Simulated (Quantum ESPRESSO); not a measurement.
The system is TaF3.

```
Ta F
1.0
     3.90120    0.00000    0.00000
     0.00000    3.90120    0.00000
     0.00000    0.00000    3.90120
Ta F
1 3
Direct
  0.00000 0.00000 0.00000
  0.00000 0.00000 0.50000
  0.00000 0.50000 0.00000
  0.50000 0.00000 0.00000
```

Base run:

- Program: Quantum ESPRESSO 7.5
- Functional: PBE
- Potentials or basis: PseudoDojo 0.4.1 SR PBE standard
- Cutoff: 1143 eV
- Density cutoff: 4572 eV
- k mesh: 7 × 7 × 7
- Occupations: fermi-dirac, width 0.05 eV
- Spin: no spin polarisation

Its results: band gap on the k mesh none (metal or under the smearing width); pressure 24.7 GPa.

Task: The run is repeated on the same cell with these changes: potentials or basis from PseudoDojo 0.4.1 SR PBE standard to PseudoDojo 0.4 FR PBE standard; spin from no spin polarisation to spin-orbit coupling, no magnetisation. What comes out?

Result: Band gap on the k mesh none (metal or under the smearing width); pressure 25.2 GPa.

Caveats: spin-orbit coupling is left out, which moves the levels of the heavy elements (some runs).

Wall time of the runs with 4 atoms in the input: PBE band structure, 2.3 min; PBE band structure with spin-orbit coupling, 12 min. They ran on one thread of Arm Neoverse V2. The times give a sense of scale, and aren't a controlled comparison. The hosts were shared with other jobs, which can slow a run.
